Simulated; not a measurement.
# YOF: the cell at several levels of theory

Cell and atoms of YOF, database structure are relaxed in turn with PBE, r2SCAN, PBEsol and LDA.

Program: an electronic-structure code. PAW datasets, plane waves, zero pressure. Spin-unpolarised throughout; all numbers are computed.

### 1 The system as given

The symmetry is P4/nmm (No. 129, tetragonal); conventional cell a = 3.832 Å, c = 5.447 Å, 13.33 Å³ an atom. 

Structure file:

```cif
data_structure
_symmetry_space_group_name_H-M 'P 1'
_symmetry_Int_Tables_number 1
_cell_length_a 3.8323
_cell_length_b 3.8323
_cell_length_c 5.4467
_cell_angle_alpha 90.000
_cell_angle_beta 90.000
_cell_angle_gamma 90.000
_cell_volume 79.99
loop_
_atom_site_label
_atom_site_type_symbol
_atom_site_fract_x
_atom_site_fract_y
_atom_site_fract_z
_atom_site_occupancy
Y1 Y 0.50000 0.00000 0.71148 1
Y2 Y 0.00000 0.50000 0.28852 1
O1 O 0.00000 0.00000 0.50000 1
O2 O 0.50000 0.50000 0.50000 1
F1 F 0.50000 0.50000 0.00000 1
F2 F 0.00000 0.00000 0.00000 1
```

### 2 Relaxing with PBE

The input, input.yaml:

```yaml
crystal:
  lattice:
    - [3.83226895, 0.0, 0.0]
    - [0.0, 3.83226895, 0.0]
    - [0.0, 0.0, 5.44665878]
  atoms:
    - { symbol: "Y", position: [0.5, 0.0, 0.71147552] }
    - { symbol: "Y", position: [0.0, 0.5, 0.28852448] }
    - { symbol: O, position: [0.0, 0.0, 0.5] }
    - { symbol: O, position: [0.5, 0.5, 0.5] }
    - { symbol: F, position: [0.5, 0.5, 0.0] }
    - { symbol: F, position: [0.0, 0.0, 0.0] }
kpoints:
  mp_grid: { grid: [6, 6, 4] }
hamiltonian:
  xc: pbe
scf:
  occupations: { method: fermi_dirac, width: 0.02 }
relax:
  f_tol: 0.005
  cell: {}
```

Launch:

```bash
dft run input.yaml --threads 4 --pin off --max-ram 5529MiB --backend cpu --events-out ev --progress --plain --runs-dir out
```

Output:

```text
Warning: RAYON_NUM_THREADS=4 ignored (pool sized by the plan → 4); use --threads N
Engine: dft, aarch64-unknown-linux-gnu
Pseudopotentials: kind: paw
Pseudopotential: Y, paw, valence charge 11, recommended cutoff 420 eV (normal), Y.paw
Pseudopotential: O, paw, valence charge 6, recommended cutoff 420 eV (normal), O.paw
Pseudopotential: F, paw, valence charge 7, recommended cutoff 420 eV (normal), F.paw
Functional definition: PBE
  parameter kappa = 0.804
  parameter beta = 0.06672455060314922
  exchange = pbe_x(kappa = kappa, mu = beta*pi^2/3)
  correlation = pbe_c(beta = beta)
Crystal: 6 atoms, lattice volume = 79.991 Å³
Basis set: ecut = 420 eV, 1539 PW (Γ), exchange–correlation on 54×54×80 points (8 copies of the dense FFT grid, shifted against one another)
Bands: 30, of which v1, the nominal top of the filled ones, is band 24 counted from 1 (23 counted from 0)
Symmetry: 16 space group operations
Space group: P4/nmm (ITA 129), of the structure as read, at distance tolerance 4.3e-5 Å
k-points: 30 of 144
Non-local potential: Y, projectors of the file, l = 0: 3, l = 1: 2, l = 2: 2, l = 3: 1
Non-local potential: O, projectors of the file, l = 0: 2, l = 1: 2, l = 2: 1
Non-local potential: F, projectors of the file, l = 0: 2, l = 1: 2, l = 2: 1
PAW form: soft (Blöchl's): semilocal exchange-correlation on the pseudo side does not see the compensation charge
PAW one-centre angular grid: Y, 590 points (default); XC on 64 Gauss nodes
PAW one-centre angular grid: O, 110 points (default); XC on 64 Gauss nodes
PAW one-centre angular grid: F, 110 points (default); XC on 64 Gauss nodes
Initial density: superposition of atomic densities (neutral atoms: chi_scale 0, normalization atom), corrected by the library's trained network
Initial wavefunctions: pseudopotential atomic-orbital guess
Functional: x = pbe(κ = 0.804, μ = 0.2195149727645171), c = pbe(β = 0.06672455060314922)
SCF iter   1: F=—  HF=-10461.609724 eV  |F-HF|=—  |Δ(HF+E_count)|=         —  Δρ=1.41e-3  dr2=7.31e-4  ethr=1.77e-3  ⟨swp⟩=5.6  Hψ=3781  notcnv=0
preconditioner: auto → Resta (q_TF=auto, 2.506 Å⁻¹)  ε∞=3.6  [insulator: Δε(μ)=5.141 eV  Ē_g=16.965 eV  σ=0.020 eV  W_gap=1.00  n_scr=20 (ndim 8)  ℏωp=27.5 eV  f_vac=0.065  D(μ)=0.00/eV (n_scr^D=0)  ε∞_Penn≈3.6]
SCF iter   2: F=—  HF=-10461.609686 eV  |F-HF|=—  |Δ(HF+E_count)|=   3.79e-5  Δρ=7.56e-4  dr2=1.80e-4  ethr=1.52e-6  ⟨swp⟩=2.1  Hψ=1957  notcnv=0  defer=7
SCF iter   3: F=—  HF=-10461.610002 eV  |F-HF|=—  |Δ(HF+E_count)|=   3.16e-4  Δρ=3.37e-4  dr2=5.21e-5  ethr=3.75e-7  ⟨swp⟩=2.0  Hψ=1227  notcnv=0  defer=7
SCF iter   4: F=—  HF=-10461.610088 eV  |F-HF|=—  |Δ(HF+E_count)|=   8.62e-5  Δρ=6.17e-5  dr2=2.82e-6  ethr=1.09e-7  ⟨swp⟩=2.0  Hψ=1460  notcnv=0  defer=7
SCF iter   5: F=—  HF=-10461.610090 eV  |F-HF|=—  |Δ(HF+E_count)|=   1.25e-6  Δρ=3.30e-5  dr2=5.82e-7  ethr=5.88e-9  ⟨swp⟩=2.0  Hψ=1417  notcnv=0  defer=7
SCF iter   6: F=—  HF=-10461.610090 eV  |F-HF|=—  |Δ(HF+E_count)|=   5.55e-7  Δρ=2.13e-5  dr2=2.13e-7  ethr=1.21e-9  ⟨swp⟩=2.0  Hψ=1491  notcnv=0  defer=7
SCF iter   7: F=-10461.610090 eV  HF=-10461.610090 eV  |F-HF|=4.31e-8  |Δ(HF+E_count)|=   1.78e-8  Δρ=4.50e-6  dr2=1.40e-8  ethr=2.08e-10  ⟨swp⟩=4.0  Hψ=2786  notcnv=0
SCF 1 converged in 7 iterations: F = -10461.610090 eV  dr2 = 1.40e-8
relax step   1: F+E_penalty+E_count = -10461.61009032 eV  Δ(F+E_penalty+E_count) = +0.000e0 eV  max|allowed force component| = 6.981e-2 eV/Å  Δτ_max = 0.0000 Å  P = +3.021 GPa  Ω = 79.991 Å³  (7 SCF iters, dr2 threshold 1.00e-7 eV, accepted)
Crystal: 6 atoms, lattice volume = 82.580 Å³
Basis set: ecut = 420 eV, 1635 PW (Γ), exchange–correlation on 54×54×80 points (8 copies of the dense FFT grid, shifted against one another)
Initial density: handed on by an earlier stage of this run
Initial wavefunctions: those handed on with the density
iter 1 solved again at ethr=5.93e-5 eV; its pass at ethr=3.10e-3 eV (dr2=2.85e-2 eV) is discarded
SCF iter   1: F=—  HF=-10461.623774 eV  |F-HF|=—  |Δ(HF+E_count)|=         —  Δρ=4.66e-3  dr2=2.85e-2  ethr=5.93e-5  ⟨swp⟩=1.4  Hψ=4578  notcnv=0
preconditioner: auto → Resta (q_TF=auto, 2.492 Å⁻¹)  ε∞=3.6  [insulator: Δε(μ)=4.969 eV  Ē_g=16.832 eV  σ=0.020 eV  W_gap=1.00  n_scr=20 (ndim 8)  ℏωp=27.1 eV  f_vac=0.076  D(μ)=0.00/eV (n_scr^D=0)  ε∞_Penn≈3.6]
SCF iter   2: F=—  HF=-10461.616888 eV  |F-HF|=—  |Δ(HF+E_count)|=   6.89e-3  Δρ=2.62e-3  dr2=5.87e-3  ethr=5.93e-5  ⟨swp⟩=2.1  Hψ=1440  notcnv=0
SCF iter   3: F=—  HF=-10461.615610 eV  |F-HF|=—  |Δ(HF+E_count)|=   1.28e-3  Δρ=1.18e-3  dr2=2.49e-3  ethr=1.22e-5  ⟨swp⟩=2.5  Hψ=1314  notcnv=0
SCF iter   4: F=—  HF=-10461.615037 eV  |F-HF|=—  |Δ(HF+E_count)|=   5.73e-4  Δρ=5.14e-4  dr2=1.27e-4  ethr=5.18e-6  ⟨swp⟩=2.3  Hψ=1659  notcnv=0
SCF iter   5: F=—  HF=-10461.615050 eV  |F-HF|=—  |Δ(HF+E_count)|=   1.33e-5  Δρ=2.12e-4  dr2=3.59e-5  ethr=2.64e-7  ⟨swp⟩=2.0  Hψ=1629  notcnv=0
SCF iter   6: F=—  HF=-10461.615063 eV  |F-HF|=—  |Δ(HF+E_count)|=   1.27e-5  Δρ=7.51e-5  dr2=5.34e-6  ethr=7.47e-8  ⟨swp⟩=2.0  Hψ=1130  notcnv=0
SCF iter   7: F=-10461.615069 eV  HF=-10461.615068 eV  |F-HF|=3.81e-7  |Δ(HF+E_count)|=   5.17e-6  Δρ=1.54e-5  dr2=2.44e-7  ethr=1.25e-9  ⟨swp⟩=2.9  Hψ=3549  notcnv=0
SCF 2 converged in 7 iterations: F = -10461.615069 eV  dr2 = 2.44e-7
relax step   2: F+E_penalty+E_count = -10461.61506852 eV  Δ(F+E_penalty+E_count) = -4.978e-3 eV  max|allowed force component| = 1.359e-1 eV/Å  Δτ_max = 0.0183 Å  P = -0.994 GPa  Ω = 82.580 Å³  energy of the carried Pulay correction = -9.028e-3 eV  (7 SCF iters, dr2 threshold 6.00e-7 eV, accepted)
Crystal: 6 atoms, lattice volume = 81.872 Å³
Basis set: ecut = 420 eV, 1627 PW (Γ), exchange–correlation on 54×54×80 points (8 copies of the dense FFT grid, shifted against one another)
iter 1 solved again at ethr=4.16e-6 eV; its pass at ethr=3.10e-3 eV (dr2=2.00e-3 eV) is discarded
SCF iter   1: F=—  HF=-10461.621861 eV  |F-HF|=—  |Δ(HF+E_count)|=         —  Δρ=1.35e-3  dr2=2.07e-3  ethr=4.16e-6  ⟨swp⟩=2.0  Hψ=4440  notcnv=0
preconditioner: auto → Resta (q_TF=auto, 2.496 Å⁻¹)  ε∞=3.6  [insulator: Δε(μ)=5.104 eV  Ē_g=16.832 eV  σ=0.020 eV  W_gap=1.00  n_scr=20 (ndim 8)  ℏωp=27.2 eV  f_vac=0.068  D(μ)=0.00/eV (n_scr^D=0)  ε∞_Penn≈3.6]
SCF iter   2: F=—  HF=-10461.621354 eV  |F-HF|=—  |Δ(HF+E_count)|=   5.07e-4  Δρ=8.26e-4  dr2=5.23e-4  ethr=4.16e-6  ⟨swp⟩=2.0  Hψ=1268  notcnv=0
SCF iter   3: F=—  HF=-10461.621233 eV  |F-HF|=—  |Δ(HF+E_count)|=   1.21e-4  Δρ=3.37e-4  dr2=1.90e-4  ethr=1.09e-6  ⟨swp⟩=2.2  Hψ=1527  notcnv=0
SCF iter   4: F=—  HF=-10461.621197 eV  |F-HF|=—  |Δ(HF+E_count)|=   3.61e-5  Δρ=1.24e-4  dr2=1.07e-5  ethr=3.96e-7  ⟨swp⟩=2.0  Hψ=1256  notcnv=0
SCF iter   5: F=—  HF=-10461.621200 eV  |F-HF|=—  |Δ(HF+E_count)|=   3.60e-6  Δρ=7.37e-5  dr2=3.96e-6  ethr=2.22e-8  ⟨swp⟩=2.0  Hψ=1320  notcnv=0
SCF iter   6: F=-10461.621201 eV  HF=-10461.621201 eV  |F-HF|=3.25e-7  |Δ(HF+E_count)|=   4.17e-7  Δρ=1.46e-5  dr2=1.41e-7  ethr=1.25e-9  ⟨swp⟩=3.0  Hψ=3519  notcnv=0
SCF 3 converged in 6 iterations: F = -10461.621201 eV  dr2 = 1.41e-7
relax step   3: F+E_penalty+E_count = -10461.62120095 eV  Δ(F+E_penalty+E_count) = -6.132e-3 eV  max|allowed force component| = 1.775e-2 eV/Å  Δτ_max = 0.0088 Å  P = -0.103 GPa  Ω = 81.872 Å³  energy of the carried Pulay correction = -6.586e-3 eV  (6 SCF iters, dr2 threshold 6.00e-7 eV, accepted)
Crystal: 6 atoms, lattice volume = 81.799 Å³
iter 1 solved again at ethr=5.65e-8 eV; its pass at ethr=3.10e-3 eV (dr2=2.71e-5 eV) is discarded
SCF iter   1: F=—  HF=-10461.621476 eV  |F-HF|=—  |Δ(HF+E_count)|=         —  Δρ=2.09e-4  dr2=2.79e-5  ethr=5.65e-8  ⟨swp⟩=3.6  Hψ=5110  notcnv=0
preconditioner: auto → Resta (q_TF=auto, 2.496 Å⁻¹)  ε∞=3.6  [insulator: Δε(μ)=5.089 eV  Ē_g=16.847 eV  σ=0.020 eV  W_gap=1.00  n_scr=20 (ndim 8)  ℏωp=27.2 eV  f_vac=0.070  D(μ)=0.00/eV (n_scr^D=0)  ε∞_Penn≈3.6]
SCF iter   2: F=—  HF=-10461.621466 eV  |F-HF|=—  |Δ(HF+E_count)|=   1.05e-5  Δρ=9.10e-5  dr2=4.28e-6  ethr=5.65e-8  ⟨swp⟩=2.0  Hψ=1320  notcnv=0
SCF iter   3: F=—  HF=-10461.621466 eV  |F-HF|=—  |Δ(HF+E_count)|=   1.60e-7  Δρ=4.46e-5  dr2=1.54e-6  ethr=8.92e-9  ⟨swp⟩=2.2  Hψ=1151  notcnv=0
SCF iter   4: F=—  HF=-10461.621466 eV  |F-HF|=—  |Δ(HF+E_count)|=   4.85e-7  Δρ=1.03e-5  dr2=7.58e-8  ethr=3.20e-9  ⟨swp⟩=2.0  Hψ=1471  notcnv=0
SCF iter   5: F=-10461.621466 eV  HF=-10461.621466 eV  |F-HF|=2.22e-8  |Δ(HF+E_count)|=   9.00e-8  Δρ=9.04e-6  dr2=4.50e-8  ethr=1.52e-10  ⟨swp⟩=4.0  Hψ=2836  notcnv=0
SCF 4 converged in 5 iterations: F = -10461.621466 eV  dr2 = 4.50e-8
relax step   4: F+E_penalty+E_count = -10461.62146623 eV  Δ(F+E_penalty+E_count) = -2.653e-4 eV  max|allowed force component| = 4.517e-3 eV/Å  Δτ_max = 0.0002 Å  P = +0.044 GPa  Ω = 81.799 Å³  energy of the carried Pulay correction = -6.336e-3 eV  (5 SCF iters, dr2 threshold 7.29e-8 eV, accepted)
Crystal: 6 atoms, lattice volume = 81.825 Å³
iter 1 solved again at ethr=7.34e-9 eV; its pass at ethr=3.10e-3 eV (dr2=3.52e-6 eV) is discarded
SCF iter   1: F=—  HF=-10461.621426 eV  |F-HF|=—  |Δ(HF+E_count)|=         —  Δρ=8.05e-5  dr2=2.93e-6  ethr=7.34e-9  ⟨swp⟩=3.0  Hψ=4937  notcnv=0
preconditioner: auto → Resta (q_TF=auto, 2.496 Å⁻¹)  ε∞=3.6  [insulator: Δε(μ)=5.084 eV  Ē_g=16.847 eV  σ=0.020 eV  W_gap=1.00  n_scr=20 (ndim 8)  ℏωp=27.2 eV  f_vac=0.070  D(μ)=0.00/eV (n_scr^D=0)  ε∞_Penn≈3.6]
SCF iter   2: F=—  HF=-10461.621420 eV  |F-HF|=—  |Δ(HF+E_count)|=   6.37e-6  Δρ=4.09e-5  dr2=6.71e-7  ethr=6.10e-9  ⟨swp⟩=2.0  Hψ=1257  notcnv=0
SCF iter   3: F=—  HF=-10461.621420 eV  |F-HF|=—  |Δ(HF+E_count)|=   9.37e-8  Δρ=1.62e-5  dr2=1.82e-7  ethr=1.40e-9  ⟨swp⟩=2.1  Hψ=1429  notcnv=0
SCF iter   4: F=-10461.621420 eV  HF=-10461.621420 eV  |F-HF|=6.24e-9  |Δ(HF+E_count)|=   6.80e-9  Δρ=4.25e-6  dr2=1.39e-8  ethr=6.77e-11  ⟨swp⟩=3.0  Hψ=3393  notcnv=0
SCF 5 converged in 4 iterations: F = -10461.621420 eV  dr2 = 1.39e-8
relax step   5: F+E_penalty+E_count = -10461.62141996 eV  Δ(F+E_penalty+E_count) = +4.627e-5 eV  max|allowed force component| = 8.936e-4 eV/Å  Δτ_max = 0.0003 Å  P = +0.002 GPa  Ω = 81.825 Å³  energy of the carried Pulay correction = -6.424e-3 eV  (4 SCF iters, dr2 threshold 3.25e-8 eV, accepted)
Initial wavefunctions: pseudopotential atomic-orbital guess (no wavefunctions were taken with the density)
iter 1 solved again at ethr=2.10e-8 eV; its pass at ethr=3.10e-3 eV (dr2=1.01e-5 eV) is discarded
SCF iter   1: F=—  HF=-10461.628558 eV  |F-HF|=—  |Δ(HF+E_count)|=         —  Δρ=2.48e-4  dr2=6.65e-6  ethr=2.10e-8  ⟨swp⟩=3.1  Hψ=6445  notcnv=0
preconditioner: auto → Resta (q_TF=auto, 2.496 Å⁻¹)  ε∞=3.6  [insulator: Δε(μ)=5.086 eV  Ē_g=16.846 eV  σ=0.020 eV  W_gap=1.00  n_scr=20 (ndim 8)  ℏωp=27.2 eV  f_vac=0.070  D(μ)=0.00/eV (n_scr^D=0)  ε∞_Penn≈3.6]
SCF iter   2: F=—  HF=-10461.628684 eV  |F-HF|=—  |Δ(HF+E_count)|=   1.25e-4  Δρ=1.13e-4  dr2=1.84e-6  ethr=1.38e-8  ⟨swp⟩=2.0  Hψ=1560  notcnv=0
SCF iter   3: F=—  HF=-10461.628721 eV  |F-HF|=—  |Δ(HF+E_count)|=   3.71e-5  Δρ=5.13e-5  dr2=2.47e-7  ethr=3.83e-9  ⟨swp⟩=2.0  Hψ=1247  notcnv=0
SCF iter   4: F=—  HF=-10461.628729 eV  |F-HF|=—  |Δ(HF+E_count)|=   8.60e-6  Δρ=6.43e-6  dr2=2.08e-8  ethr=5.14e-10  ⟨swp⟩=2.0  Hψ=1320  notcnv=0
SCF iter   5: F=—  HF=-10461.628729 eV  |F-HF|=—  |Δ(HF+E_count)|=   5.43e-9  Δρ=1.11e-6  dr2=8.47e-10  ethr=4.34e-11  ⟨swp⟩=2.0  Hψ=1310  notcnv=0
SCF iter   6: F=—  HF=-10461.628729 eV  |F-HF|=—  |Δ(HF+E_count)|=   2.58e-9  Δρ=2.34e-7  dr2=6.83e-11  ethr=1.76e-12  ⟨swp⟩=2.0  Hψ=1495  notcnv=0
SCF iter   7: F=-10461.628729 eV  HF=-10461.628729 eV  |F-HF|=1.09e-11  |Δ(HF+E_count)|=  1.04e-10  Δρ=5.91e-8  dr2=4.16e-12  ethr=1.00e-12  ⟨swp⟩=4.0  Hψ=2802  notcnv=0
SCF 6 converged in 7 iterations: F = -10461.628729 eV  dr2 = 4.16e-12
relax step   6: F+E_penalty+E_count = -10461.62872933 eV  Δ(F+E_penalty+E_count) = -7.309e-3 eV  max|allowed force component| = 8.109e-4 eV/Å  Δτ_max = 0.0000 Å  P = +0.179 GPa  Ω = 81.825 Å³  stress off target by 1.97e-1 GPa  SCF on the basis re-selected at this cell (its energy is not comparable with the rows above)  (7 SCF iters)
basis re-selected at this cell: Δ(F+E_penalty+E_count) = -7.309e-3 eV, ΔP = +0.177 GPa vs the last step (what re-selecting the basis moved, of the pressure what is left beyond the Pulay correction that the steps carried, after the strain that the cell walked since its last selection, with what the two solves' SCF thresholds leave and, on support functions, any second-order correction that the steps lacked; it is no measure of the basis error at this ecutwfc). This SCF's stress stands 1.97e-1 GPa from its target on what of the cell is left free (relax.cell.stress_tol is 5.00e-2 GPa) and its largest allowed force component is 8.11e-4 eV/Å (relax.f_tol is 5.00e-3 eV/Å): not within both, so this SCF does not close the relaxation
Crystal: 6 atoms, lattice volume = 81.934 Å³
iter 1 solved again at ethr=1.12e-7 eV; its pass at ethr=3.10e-3 eV (dr2=5.40e-5 eV) is discarded
SCF iter   1: F=—  HF=-10461.628435 eV  |F-HF|=—  |Δ(HF+E_count)|=         —  Δρ=2.01e-4  dr2=5.32e-5  ethr=1.12e-7  ⟨swp⟩=2.8  Hψ=4421  notcnv=0
preconditioner: auto → Resta (q_TF=auto, 2.496 Å⁻¹)  ε∞=3.6  [insulator: Δε(μ)=5.075 eV  Ē_g=16.840 eV  σ=0.020 eV  W_gap=1.00  n_scr=20 (ndim 8)  ℏωp=27.2 eV  f_vac=0.070  D(μ)=0.00/eV (n_scr^D=0)  ε∞_Penn≈3.6]
SCF iter   2: F=—  HF=-10461.628414 eV  |F-HF|=—  |Δ(HF+E_count)|=   2.08e-5  Δρ=1.05e-4  dr2=9.66e-6  ethr=1.11e-7  ⟨swp⟩=2.0  Hψ=1297  notcnv=0
SCF iter   3: F=—  HF=-10461.628412 eV  |F-HF|=—  |Δ(HF+E_count)|=   2.24e-6  Δρ=4.61e-5  dr2=4.16e-6  ethr=2.01e-8  ⟨swp⟩=2.3  Hψ=1127  notcnv=0
SCF iter   4: F=—  HF=-10461.628410 eV  |F-HF|=—  |Δ(HF+E_count)|=   1.12e-6  Δρ=2.14e-5  dr2=2.12e-7  ethr=8.67e-9  ⟨swp⟩=2.2  Hψ=1478  notcnv=0
SCF iter   5: F=-10461.628410 eV  HF=-10461.628410 eV  |F-HF|=1.06e-8  |Δ(HF+E_count)|=   3.39e-8  Δρ=8.11e-6  dr2=5.37e-8  ethr=2.02e-10  ⟨swp⟩=4.1  Hψ=2940  notcnv=0
SCF 7 converged in 5 iterations: F = -10461.628410 eV  dr2 = 5.37e-8
relax step   7: F+E_penalty+E_count = -10461.62841048 eV  Δ(F+E_penalty+E_count) = +3.189e-4 eV  max|allowed force component| = 1.779e-3 eV/Å  Δτ_max = 0.0005 Å  P = +0.012 GPa  Ω = 81.934 Å³  energy of the carried Pulay correction = -3.841e-4 eV  (5 SCF iters, dr2 threshold 9.70e-8 eV, accepted)
iter 1 solved again at ethr=1.80e-8 eV; its pass at ethr=3.10e-3 eV (dr2=8.65e-6 eV) is discarded
SCF iter   1: F=—  HF=-10461.628819 eV  |F-HF|=—  |Δ(HF+E_count)|=         —  Δρ=1.48e-5  dr2=6.34e-8  ethr=1.80e-8  ⟨swp⟩=3.2  Hψ=6452  notcnv=0
preconditioner: auto → Resta (q_TF=auto, 2.496 Å⁻¹)  ε∞=3.6  [insulator: Δε(μ)=5.081 eV  Ē_g=16.839 eV  σ=0.020 eV  W_gap=1.00  n_scr=20 (ndim 8)  ℏωp=27.2 eV  f_vac=0.070  D(μ)=0.00/eV (n_scr^D=0)  ε∞_Penn≈3.6]
SCF iter   2: F=—  HF=-10461.628810 eV  |F-HF|=—  |Δ(HF+E_count)|=   8.82e-6  Δρ=8.43e-6  dr2=1.84e-8  ethr=1.32e-10  ⟨swp⟩=2.0  Hψ=1560  notcnv=0
SCF iter   3: F=—  HF=-10461.628810 eV  |F-HF|=—  |Δ(HF+E_count)|=   5.55e-8  Δρ=4.18e-6  dr2=1.07e-8  ethr=3.84e-11  ⟨swp⟩=2.0  Hψ=1559  notcnv=0
SCF iter   4: F=—  HF=-10461.628810 eV  |F-HF|=—  |Δ(HF+E_count)|=   2.02e-9  Δρ=9.90e-7  dr2=8.18e-10  ethr=2.23e-11  ⟨swp⟩=2.0  Hψ=1213  notcnv=0
SCF iter   5: F=—  HF=-10461.628810 eV  |F-HF|=—  |Δ(HF+E_count)|=   1.77e-9  Δρ=5.20e-7  dr2=1.89e-10  ethr=1.70e-12  ⟨swp⟩=2.0  Hψ=1556  notcnv=0
SCF iter   6: F=—  HF=-10461.628810 eV  |F-HF|=—  |Δ(HF+E_count)|=  1.76e-10  Δρ=3.53e-7  dr2=7.58e-11  ethr=1.00e-12  ⟨swp⟩=4.6  Hψ=3007  notcnv=0
SCF iter   7: F=-10461.628810 eV  HF=-10461.628810 eV  |F-HF|=1.09e-11  |Δ(HF+E_count)|=  7.28e-12  Δρ=8.99e-8  dr2=2.27e-12  ethr=1.00e-12  ⟨swp⟩=4.0  Hψ=2712  notcnv=0
SCF 8 converged in 7 iterations: F = -10461.628810 eV  dr2 = 2.27e-12
relax step   8: F+E_penalty+E_count = -10461.62880976 eV  Δ(F+E_penalty+E_count) = -3.993e-4 eV  max|allowed force component| = 1.652e-3 eV/Å  Δτ_max = 0.0000 Å  P = +0.017 GPa  Ω = 81.934 Å³  stress off target by 1.79e-2 GPa  SCF on the basis re-selected at this cell (its energy is not comparable with the rows above)  (7 SCF iters)
basis re-selected at this cell: Δ(F+E_penalty+E_count) = -3.993e-4 eV, ΔP = +0.005 GPa vs the last step (what re-selecting the basis moved, of the pressure what is left beyond the Pulay correction that the steps carried, after the strain that the cell walked since its last selection, with what the two solves' SCF thresholds leave and, on support functions, any second-order correction that the steps lacked; it is no measure of the basis error at this ecutwfc). This SCF's stress stands 1.79e-2 GPa from its target on what of the cell is left free (relax.cell.stress_tol is 5.00e-2 GPa) and its largest allowed force component is 1.65e-3 eV/Å (relax.f_tol is 5.00e-3 eV/Å): within both
SCF converged after 7 iterations
Free energy (F): -10461.628810 eV
Harris-Foulkes:  -10461.628810 eV  (|F-HF|=1.09e-11)
Internal energy: -10461.628810 eV  (E = F + TS)
E sigma→0 (E₀):  -10461.628810 eV
Fermi energy:    10.493875 eV
--- Per-component energies (eV) ---
  E_band       = -229.434223
  E_kinetic    = 1378.751638
  E_local      = -2825.839749  (includes V_loc(G=0)·N_el)
  E_nonlocal   = 341.426177
  E_hartree    = 991.909442
  E_xc         = -658.953871
  E_vxc        = -797.673870  (∫ρ·V_xc dr)
  E_paw        = -6367.877602  (= ΣΔE_a)
  E_vpaw       = -309.926277  (= ΣTr[D̂ρ^β])
  E_aug_tail   = 0.008996  (compensation charges beyond the density's cutoff)
  E_ewald      = -3321.053841
  E_smearing   = -0.000000  (= −TS)
  E_closure    = -0.000000  (closes the sum)
  Σ components = -10461.628810   (vs F -10461.628810, Δ=0.00e0)
--- Forces (eV/Å), atoms counted from 1 ---
  atom   1  Y     -0.00000000    -0.00000000     0.00165182
  atom   2  Y      0.00000000     0.00000000    -0.00165182
  atom   3  O      0.00000000    -0.00000000    -0.00000000
  atom   4  O     -0.00000000     0.00000000     0.00000000
  atom   5  F     -0.00000000     0.00000000    -0.00000000
  atom   6  F      0.00000000    -0.00000000     0.00000000
  max |Σ_I F_I| component: 8.67e-19 eV/Å
--- Stress (GPa, compression-positive) ---
        0.016473       0.000000      -0.000000
        0.000000       0.016473      -0.000000
       -0.000000      -0.000000       0.017919
  P = ⅓ Tr σ = 0.0170 GPa (0.170 kbar)
--- Relaxed structure (6 steps of the walk, 6 accepted, 2 SCFs on fresh bases) ---
  F+E_penalty+E_count = -10461.62880976 eV   max|allowed force component| = 1.652e-3 eV/Å   (the final SCF, on the basis selected at the relaxed cell)
  cell:  # Å, volume = 81.9344 Å³
    - [3.859782271887275, 8.431011260936186e-35, -3.211818306125679e-34]
    - [1.1642825074626162e-34, 3.859782271887275, -3.532995195058973e-34]
    - [-2.1302589362869966e-34, -5.021312321742389e-34, 5.499724158977733]
  atoms:
    - { symbol: Y, position: [0.5, -6.766184313170028e-35, 0.7095573201855804] }
    - { symbol: Y, position: [1.318686151110246e-33, 0.5, 0.2904426798144196] }
    - { symbol: O, position: [1.72073098341014e-33, 5.405095012261549e-35, 0.5] }
    - { symbol: O, position: [0.5, 0.5, 0.5] }
    - { symbol: F, position: [0.5, 0.5, 1.6588184553110536e-21] }
    - { symbol: F, position: [-2.898073209634281e-33, -5.6275807633715876e-36, 1.6588184553110268e-21] }
```

Run time: 9.4 s. Hardware: 4 threads of Arm Neoverse V1, shared host; peak memory 0.42 GiB.

Step by step:

```csv
step,energy change (meV/atom),largest force (eV/Å),pressure (GPa),volume (Å³/atom)
1,0.0,0.0698,3.02,13.332
2,-0.8,0.1359,-0.99,13.763
3,-1.9,0.0177,-0.10,13.645
4,-1.9,0.0045,0.04,13.633
5,-1.9,0.0009,0.00,13.637
6,-3.1,0.0008,0.18,13.637
7,-3.1,0.0018,0.01,13.656
8,-3.1,0.0017,0.02,13.656
```

Steps 6, 8 solve the same cell on a plane-wave basis chosen anew, so the energy can jump there without a move.

The table lists every geometry solved, with passes on a fresh basis, whose energies don't compare exactly with the rows above.

|  | before | after | change |
| --- | --- | --- | --- |
| a (Å) | 3.832 | 3.860 | +0.72 % |
| c (Å) | 5.447 | 5.500 | +0.97 % |
| volume (Å³/atom) | 13.332 | 13.656 | +2.43 % |
| shortest distance (Å) | 2.236 | 2.248 | +0.54 % |
| space group | P4/nmm | P4/nmm | same |

(Part 1 of 4 ends here.)
